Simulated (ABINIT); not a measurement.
# InAs (P6_3mc) in ABINIT: further runs

The runs below take InAs through single point, with PBEsol, PBE.

All numbers are computed with ABINIT 10.8.3 (patched build); they aren't measurements. Logs are shortened: lines on timing, memory, paths and dates and some standing lists are left out, and cuts for length are marked. The log counts tension as positive stress, the text compression.

**1. Starting point**

The structure is hexagonal, space group P6_3mc (No. 186). Conventional cell: a = 4.311 Å, b = 4.311 Å, c = 7.089 Å, α = 90.00°, β = 90.00°, γ = 120.00°. In (site symmetry 3m) has 4 As at 2.64 to 2.65 Å as nearest neighbours. As (site symmetry 3m) is surrounded by 4 In at 2.64 to 2.65 Å.

Measurements of this composition are mostly on another form, of space group No. 216.

**2. Single point, PBEsol**

File run.abi:

```
pp_dirpath "./"
pseudos "In.upf, As.upf"

acell 3*1.0 Angstrom
rprim
     4.3113997005     0.0000000000     0.0000000000
    -2.1556998503     3.7337816665     0.0000000000
     0.0000000000     0.0000000000     7.0887855800
ntypat 2
znucl 49 33
natom 4
typat 1 1 2 2
xred
     0.3333333333     0.6666666667     0.0005881400
     0.6666666667     0.3333333333     0.5005881400
     0.3333333333     0.6666666667     0.3749118600
     0.6666666667     0.3333333333     0.8749118600

ecut 38.0

kptopt 1
ngkpt 5 5 3
nshiftk 1
shiftk 0.0 0.0 0.0

ixc -116133

nband 34
occopt 3
tsmear 0.05 eV

nstep 100
tolvrs 1.0e-10

iomode 3
prtwf 0
prtden 0
prteig 0
prtebands 0
enunit 1
prtvol 2
```

Potentials or basis: PseudoDojo NC SR PBEsol v0.4.1 standard.

On the command line:

```
$ abinit run.abi > log 2>&1
```

run.abo:

```text
.Version 10.8.3 of ABINIT
 Symmetries : space group P6_3 m c (#186); Bravais hP (primitive hexag.)
================================================================================
 Values of the parameters that define the memory need of the present run
     intxc =       0    ionmov =       0      iscf =       7    lmnmax =       6
     lnmax =       6     mgfft =      80  mpssoang =       3    mqgrid =    3718
     natom =       4  nloc_mem =       1    nspden =       1   nspinor =       1
    nsppol =       1      nsym =      12    n1xccc =    2501    ntypat =       2
    occopt =       3   xclevel =       2
       mpw =        8632          nfft =      184320          nkpt =          10
================================================================================
================================================================================

--------------------------------------------------------------------------------
------------- Echo of variables that govern the present computation ------------
--------------------------------------------------------------------------------
 -outvars: echo values of preprocessed input variables --------
            acell      1.8897261259E+00  1.8897261259E+00  1.8897261259E+00 Bohr
              amu      1.14820000E+02  7.49215900E+01
             ecut      3.80000000E+01 Hartree
           enunit           1
              ixc     -116133
         kptrlatt        5    0    0      0    5    0      0    0    3
          kptrlen      4.01875899E+01
            natom           4
            nband          34
            ngfft          48      48      80
             nkpt          10
            nstep         100
             nsym          12
           ntypat           2
           occopt           3
           prtden           0
        prtebands           0
           prteig           0
           prtvol           2
            prtwf           0
            rprim      4.3113997005E+00  0.0000000000E+00  0.0000000000E+00
                      -2.1556998503E+00  3.7337816665E+00  0.0000000000E+00
                       0.0000000000E+00  0.0000000000E+00  7.0887855800E+00
          spgroup         186
           tolvrs      1.00000000E-10
           tsmear      1.83746611E-03 Hartree
            typat      1  1  2  2
           xangst     -3.3333139425E-11  2.4891877777E+00  4.1691983510E-03
                       2.1556998502E+00  1.2445938888E+00  3.5485619884E+00
                      -3.3333139425E-11  2.4891877777E+00  2.6576697869E+00
                       2.1556998502E+00  1.2445938888E+00  6.2020625769E+00
            xcart     -6.2990504430E-11  4.7038831757E+00  7.8786430480E-03
                       4.0736823266E+00  2.3519415879E+00  6.7058102988E+00
                      -6.2990504430E-11  4.7038831757E+00  5.0222680304E+00
                       4.0736823266E+00  2.3519415879E+00  1.1720199686E+01
             xred      3.3333333333E-01  6.6666666667E-01  5.8814000000E-04
                       6.6666666667E-01  3.3333333333E-01  5.0058814000E-01
                       3.3333333333E-01  6.6666666667E-01  3.7491186000E-01
                       6.6666666667E-01  3.3333333333E-01  8.7491186000E-01
            znucl       49.00000   33.00000

================================================================================

 chkinp: Checking input parameters for consistency.

================================================================================
== DATASET  1 ==================================================================

--- !DatasetInfo
iteration_state: {dtset: 1, }
dimensions: {natom: 4, nkpt: 10, mband: 34, nsppol: 1, nspinor: 1, nspden: 1, mpw: 8632, }
cutoff_energies: {ecut:  38.0, pawecutdg:  -1.0, }
electrons: {nelect:   5.60000000E+01, charge:   0.00000000E+00, occopt:   3.00000000E+00, tsmear:   1.83746611E-03, }
meta: {optdriver: 0, ionmov: 0, optcell: 0, iscf: 7, paral_kgb: 0, }
...

 Real(R)+Recip(G) space primitive vectors, cartesian coordinates (Bohr,Bohr^-1):
 R(1)=  8.1473647  0.0000000  0.0000000  G(1)=  0.1227391  0.0708634  0.0000000
 R(2)= -4.0736823  7.0558248  0.0000000  G(2)=  0.0000000  0.1417269  0.0000000
 R(3)=  0.0000000  0.0000000 13.3958633  G(3)=  0.0000000  0.0000000  0.0746499
 Unit cell volume ucvol=  7.7007965E+02 bohr^3
 Angles (23,13,12)=  9.00000000E+01  9.00000000E+01  1.20000000E+02 degrees

 getcut: wavevector=  0.0000  0.0000  0.0000  ngfft=  48  48  80
         ecut(hartree)=     38.000   => boxcut(ratio)=   2.12308

--- Pseudopotential description ------------------------------------------------
[... 94 lines left out ...]
  6.33E-17 3.91E-17 2.96E-16 3.19E-16 5.98E-16 2.73E-16 1.45E-16 2.50E-16
  3.02E-16 2.87E-16 3.28E-16 2.78E-16 2.54E-15 5.51E-15 9.88E-15 2.50E-14
  2.23E-14 7.84E-15 2.46E-14 6.00E-15 2.35E-13 5.27E-14 1.03E-13 7.50E-13
  4.29E-12 3.06E-06
   0.4000  0.0000  0.0000    1  9.82391E-08 kpt; spin; max resid(k); each band:
  1.07E-16 1.28E-16 5.06E-17 5.61E-17 7.88E-17 6.18E-17 4.19E-17 5.23E-17
  4.15E-17 3.77E-17 2.48E-16 3.33E-16 4.76E-16 2.41E-16 1.55E-16 4.09E-16
  3.39E-16 2.54E-16 1.49E-16 2.18E-16 1.94E-15 4.25E-15 6.39E-15 7.77E-15
  6.59E-15 4.01E-15 1.32E-14 6.17E-15 1.34E-13 7.80E-14 2.18E-14 3.43E-13
[... 28 lines left out ...]
  3.14E-16 2.66E-16 2.01E-16 2.12E-16 2.73E-15 3.02E-15 9.38E-15 3.36E-15
  6.40E-15 7.20E-15 6.61E-15 5.92E-15 8.68E-14 6.76E-14 1.47E-13 2.26E-13
  4.90E-11 1.30E-08
   0.2000  0.2000  0.3333    1  2.14725E-07 kpt; spin; max resid(k); each band:
  9.50E-17 1.13E-16 7.01E-17 6.76E-17 6.55E-17 7.40E-17 4.61E-17 5.15E-17
  5.13E-17 4.81E-17 2.58E-16 3.58E-16 2.76E-16 4.80E-16 3.73E-16 2.92E-16
  2.66E-16 3.11E-16 2.30E-16 2.56E-16 1.75E-15 2.40E-15 3.96E-15 1.30E-14
  1.40E-14 5.32E-15 4.93E-15 1.95E-14 3.58E-14 5.19E-14 8.96E-13 1.79E-10
  2.15E-07 8.50E-08
   0.4000  0.2000  0.3333    1  1.84971E-03 kpt; spin; max resid(k); each band:
  9.40E-17 9.95E-17 5.68E-17 5.91E-17 7.46E-17 7.32E-17 5.23E-17 5.18E-17
  5.11E-17 4.41E-17 3.21E-16 3.36E-16 3.28E-16 5.03E-16 4.35E-16 3.28E-16
  2.95E-16 2.95E-16 2.36E-16 1.99E-16 2.46E-15 4.72E-15 3.74E-15 3.38E-15
  5.81E-15 6.52E-15 8.09E-15 1.35E-14 5.83E-14 3.57E-14 2.20E-13 1.53E-13
  2.46E-11 1.85E-03
 reduced coordinates (array xred) for    4 atoms
       0.333333333333      0.666666666667      0.000588140000
       0.666666666667      0.333333333333      0.500588140000
       0.333333333333      0.666666666667      0.374911860000
       0.666666666667      0.333333333333      0.874911860000
 rms dE/dt=  2.6264E-03; max dE/dt=  4.5317E-03; dE/dt below (all hartree)
    1       0.000000000000      0.000000000000     -0.004566262974
    2       0.000000000000      0.000000000000     -0.004566262974
    3      -0.000000000000      0.000000000000      0.004531699365
    4      -0.000000000000     -0.000000000000      0.004531699365

 cartesian coordinates (angstrom) at end:
    1     -0.00000000003333     2.48918777766667     0.00416919835102
    2      2.15569985023333     1.24459388883333     3.54856198835102
    3     -0.00000000003333     2.48918777766667     2.65766978693898
    4      2.15569985023333     1.24459388883333     6.20206257693898

 cartesian forces (hartree/bohr) at end:
    1     -0.00000000000000    -0.00000000000000     0.00033958103809
    2     -0.00000000000000    -0.00000000000000     0.00033958103809
    3      0.00000000000000     0.00000000000000    -0.00033958103809
    4      0.00000000000000     0.00000000000000    -0.00033958103809
 frms,max,avg= 1.9605720E-04 3.3958104E-04   0.000E+00  0.000E+00  1.290E-06 h/b

 cartesian forces (eV/Angstrom) at end:
    1     -0.00000000000000    -0.00000000000000     0.01746195906594
    2     -0.00000000000000    -0.00000000000000     0.01746195906594
    3      0.00000000000000     0.00000000000000    -0.01746195906594
    4      0.00000000000000     0.00000000000000    -0.01746195906594
 frms,max,avg= 1.0081667E-02 1.7461959E-02   0.000E+00  0.000E+00  6.634E-05 e/A
 length scales=  1.889726125908  1.889726125908  1.889726125908 bohr
              =  1.000000000000  1.000000000000  1.000000000000 angstroms
 Fermi (or HOMO) energy (eV) =   3.79444   Average Vxc (eV)=  -9.58703
 Eigenvalues (   eV  ) for nkpt=  10  k points:
 kpt#   1, nband= 34, wtk=  0.01333, kpt=  0.0000  0.0000  0.0000 (reduced coord)
 -31.27989  -31.27988  -31.27601  -31.27601  -31.27592  -31.27592  -31.26877  -31.26877
 -31.26853  -31.26853  -10.70685  -10.59710  -10.59305  -10.59305  -10.57505  -10.57505
 -10.49457  -10.49457  -10.47395  -10.47395   -7.96638   -6.58744   -1.92732    2.76881
   2.76881    3.34572    3.68190    3.78383    3.78383    4.36677    7.47598    7.47598
   7.76625    9.01811
 kpt#   2, nband= 34, wtk=  0.08000, kpt=  0.2000  0.0000  0.0000 (reduced coord)
 -31.27989  -31.27977  -31.27615  -31.27610  -31.27607  -31.27592  -31.26871  -31.26866
 -31.26860  -31.26846  -10.72605  -10.63581  -10.58523  -10.58111  -10.55917  -10.55874
 -10.49980  -10.49283  -10.48198  -10.47104   -7.62498   -6.36465   -1.80581    0.92619
   1.18548    2.23149    3.22043    3.40040    5.30771    5.65773    7.40701    8.00459
   8.06547    9.26292
 kpt#   3, nband= 34, wtk=  0.08000, kpt=  0.4000  0.0000  0.0000 (reduced coord)
 -31.27979  -31.27979  -31.27620  -31.27614  -31.27611  -31.27587  -31.26872  -31.26865
 -31.26850  -31.26829  -10.75361  -10.70075  -10.56980  -10.56785  -10.53584  -10.53251
 -10.50812  -10.49311  -10.48210  -10.46508   -6.83375   -6.05013   -1.97398   -0.87898
   0.29277    1.60551    2.13615    2.86849    5.37286    5.74392    7.39978    8.35942
[... 28 lines left out ...]
 -10.50038  -10.49164  -10.47897  -10.47057   -6.66396   -6.27514   -1.87918   -1.35600
   1.13813    1.86110    2.38646    2.47555    4.90697    5.55754    7.01777    7.61219
   9.21297    9.75512
 kpt#   9, nband= 34, wtk=  0.16000, kpt=  0.2000  0.2000  0.3333 (reduced coord)
 -31.27974  -31.27973  -31.27612  -31.27612  -31.27599  -31.27597  -31.26862  -31.26860
 -31.26846  -31.26844  -10.72900  -10.70023  -10.56579  -10.56522  -10.54988  -10.54786
 -10.49559  -10.49498  -10.48096  -10.47604   -6.84265   -6.37227   -1.57481   -0.88817
   1.24732    1.31435    1.97248    2.58056    5.71664    6.83401    7.55927    7.89330
   8.61006    8.61413
 kpt#  10, nband= 34, wtk=  0.16000, kpt=  0.4000  0.2000  0.3333 (reduced coord)
 -31.27974  -31.27968  -31.27619  -31.27614  -31.27607  -31.27598  -31.26867  -31.26859
 -31.26850  -31.26843  -10.73894  -10.72533  -10.56156  -10.55423  -10.54555  -10.54139
 -10.49672  -10.48980  -10.48282  -10.47618   -6.33437   -6.14789   -1.96297   -1.71133
   0.64644    1.36904    1.73197    2.29275    5.74159    6.44243    7.63372    7.73269
   8.50659   10.03732
 Total charge density [el/Bohr^3]
)     Maximum=    2.4067E+00  at reduced coord.    0.6667    0.3333    0.9250
)Next maximum=    2.4067E+00  at reduced coord.    0.3333    0.6667    0.4250
)     Minimum=    1.2474E-04  at reduced coord.    0.3333    0.6667    0.3750
)Next minimum=    1.2474E-04  at reduced coord.    0.6667    0.3333    0.8750
   Integrated=    5.6000E+01

--- !EnergyTerms
iteration_state     : {dtset: 1, }
comment             : Components of total free energy in Hartree
kinetic             :  2.35838410290551E+02
hartree             :  1.06080503893208E+02
xc                  : -8.66797085603453E+01
Ewald energy        : -1.83252608034269E+02
psp_core            :  7.84957331782306E+00
local_psp           : -2.90439107267835E+02
non_local_psp       : -1.33883168919831E+02
internal            : -3.44486105280700E+02
'-kT*entropy'       : -8.66921176909840E-05
total_energy        : -3.44486191972817E+02
total_energy_eV     : -9.37394682617949E+03
band_energy         : -3.13274721755982E+01
...

 Cartesian components of stress tensor (hartree/bohr^3)
  sigma(1 1)=  3.40117642E-05  sigma(3 2)=  0.00000000E+00
  sigma(2 2)=  3.40117643E-05  sigma(3 1)=  0.00000000E+00
  sigma(3 3)=  4.15510718E-05  sigma(2 1)=  1.36954719E-13

-Cartesian components of stress tensor (GPa)         [Pressure= -1.0746E+00 GPa]
- sigma(1 1)=  1.00066065E+00  sigma(3 2)=  0.00000000E+00
- sigma(2 2)=  1.00066065E+00  sigma(3 1)=  0.00000000E+00
- sigma(3 3)=  1.22247474E+00  sigma(2 1)=  4.02934696E-09

== END DATASET(S) ==============================================================
================================================================================

 -outvars: echo values of variables after computation  --------
            acell      1.8897261259E+00  1.8897261259E+00  1.8897261259E+00 Bohr
           etotal     -3.4448619197E+02
            fcart     -5.2878845374E-28 -8.3956442931E-28  3.3958103809E-04
                      -5.2878845374E-28 -8.3956442931E-28  3.3958103809E-04
                       7.9318268061E-28  2.2897211709E-28 -3.3958103809E-04
                       2.6439422687E-28  1.4501567415E-27 -3.3958103809E-04
            rprim      4.3113997005E+00  0.0000000000E+00  0.0000000000E+00
                      -2.1556998503E+00  3.7337816665E+00  0.0000000000E+00
                       0.0000000000E+00  0.0000000000E+00  7.0887855800E+00
           strten      3.4011764243E-05  3.4011764252E-05  4.1551071802E-05
                       0.0000000000E+00  0.0000000000E+00  1.3695471933E-13
           xangst     -3.3333139425E-11  2.4891877777E+00  4.1691983510E-03
                       2.1556998502E+00  1.2445938888E+00  3.5485619884E+00
                      -3.3333139425E-11  2.4891877777E+00  2.6576697869E+00
                       2.1556998502E+00  1.2445938888E+00  6.2020625769E+00
             xred      3.3333333333E-01  6.6666666667E-01  5.8814000000E-04
                       6.6666666667E-01  3.3333333333E-01  5.0058814000E-01
                       3.3333333333E-01  6.6666666667E-01  3.7491186000E-01
                       6.6666666667E-01  3.3333333333E-01  8.7491186000E-01
 Calculation completed.
```

Run time: 3.7 min. Hardware: 1 thread of Intel Xeon at 2.70GHz, shared host; peak memory 0.15 GiB.

What came out:

```
Free energy                                           : -9373.9468 eV
Pressure                                              : -1.1 GPa
Largest force                                         : 0.017 eV/Å
Band gap on the k mesh                                : none (metal or under the smearing width)
Valence electrons inside the program's atomic spheres : In 9.89; As 12.35
```

Forces in eV/Å, atoms in the order of the input:
```
In   0.000  0.000  0.017
In   0.000  0.000  0.017
As   0.000  0.000 -0.017
As   0.000  0.000 -0.017
```

Caveat: this crystal is a semiconductor, whose small gap the functional closes, so the metal is an error of the method.

**3. Single point, PBE**

File run.abi:

```
# Pseudopotentials
pp_dirpath "./"
pseudos "In_ONCV_PBE-1.2.upf, As_ONCV_PBE-1.2.upf"

# Structure
acell 8.1473646477 8.1473646478 13.3958633024
rprim
     1.0000000000     0.0000000000     0.0000000000
    -0.5000000000     0.8660254038     0.0000000000
     0.0000000000     0.0000000000     1.0000000000
ntypat 2
znucl 49 33
natom 4
typat 1 1 2 2
xred
     0.3333333333     0.6666666667     0.0005881400
     0.6666666667     0.3333333333     0.5005881400
     0.3333333333     0.6666666667     0.3749118600
     0.6666666667     0.3333333333     0.8749118600

# Plane-wave basis
ecut 42.0

# k points
kptopt 1
ngkpt 5 5 3
nshiftk 1
shiftk 0.0 0.0 0.0

# Exchange and correlation
ixc 11

# Bands and occupations
nband 22
occopt 3
tsmear 0.05 eV

# SCF cycle
nstep 100
tolvrs 1.0e-10

# Output
iomode 3
prtwf 0
prtden 0
prteig 0
prtebands 0
enunit 2
```

Potentials or basis: SG15 NC PBE v1.2.

On the command line:

```
$ abinit run.abi > log 2>&1
```

It took 2.4 min on 1 thread of Intel Xeon at 2.70GHz, shared host; peak memory 0.14 GiB.

Results (log left out):

| Property | Result |
| --- | --- |
| Free energy | -3191.9142 eV |
| Pressure | 2.3 GPa |
| Largest force | 0.024 eV/Å |
| Band gap on the k mesh | none (metal or under the smearing width) |
| Valence electrons inside the program's atomic spheres | In 9.88; As 2.42 |

Forces in eV/Å, atoms in the order of the input:
```
In   0.000  0.000  0.024
In   0.000  0.000  0.024
As   0.000  0.000 -0.024
As   0.000  0.000 -0.024
```

Stress tensor (GPa, compression positive):
```
2.34 0.00 0.00
0.00 2.34 0.00
0.00 0.00 2.15
```

Levels at points of the mesh, in eV from the Fermi level:
```
           k point  band 16  band 17  band 18  band 19  band 20  band 21
(0.00, 0.00, 0.00)    -0.37    -0.11    -0.01    -0.01     0.65     3.73
```

Caveat: this crystal is a semiconductor, whose small gap the functional closes, so the metal is an error of the method.

**4. Single point, PBE**

run.abi, as its differences from that of step 3:

```diff
@@ -2,3 +2,3 @@
 pp_dirpath "./"
-pseudos "In_ONCV_PBE-1.2.upf, As_ONCV_PBE-1.2.upf"
+pseudos "In.upf, As.upf"
 
@@ -33,3 +33,3 @@
 # Bands and occupations
-nband 22
+nband 34
 occopt 3
@@ -47,2 +47 @@
 prtebands 0
-enunit 2
```

Potentials or basis: PseudoDojo NC SR PBE v0.5 standard.

On the command line:

```
$ abinit run.abi > log 2>&1
```

Wall time 2.9 min (1 thread of Arm Neoverse V1, shared host); peak memory 0.15 GiB.

The run converged. Its results:

```yaml
Free_energy: -9389.8312 eV
Pressure: 2.1 GPa
Largest_force: 0.023 eV/Å
Band_gap_on_the_k_mesh: none (metal or under the smearing width)
Valence_electrons_inside_the_program's_atomic_spheres: In 9.89; As 12.36
```

Forces on the atoms (eV/Å):
```
In   0.000  0.000  0.023
In   0.000  0.000  0.023
As   0.000  0.000 -0.023
As   0.000  0.000 -0.023
```

Stress tensor (GPa, compression positive):
```
2.21 0.00 0.00
0.00 2.21 0.00
0.00 0.00 2.02
```

Levels at points of the mesh, in eV from the Fermi level:
```tsv
k point	band 25	band 26	band 27	band 28	band 29	band 30	band 31	band 32
(0.00, 0.00, 0.00)	-1.02	-0.36	-0.11	-0.01	-0.01	0.66	3.73	3.73
```

Caveat: this crystal is a semiconductor, whose small gap the functional closes, so the metal is an error of the method.

**5. Overview**

| level | potentials or basis | cutoff (eV) | gap on the mesh (eV) | pressure (GPa) | largest force (eV/Å) |
| --- | --- | --- | --- | --- | --- |
| PBEsol | PseudoDojo NC SR PBEsol v0.4.1 standard | 1034 | none | -1.1 | 0.02 |
| PBE | SG15 NC PBE v1.2 | 1143 | none | 2.3 | 0.02 |
| PBE | PseudoDojo NC SR PBE v0.5 standard | 1143 | none | 2.1 | 0.02 |

Alike in all rows: task single point; no spin polarisation; cell as given; k mesh 5 × 5 × 3; smearing fermi-dirac 0.05 eV.

Caveats: this crystal is a semiconductor, whose small gap the functional closes, so the metal is an error of the method.

Total energies depend on the potentials used, so only differences within one code and one set of settings carry meaning.
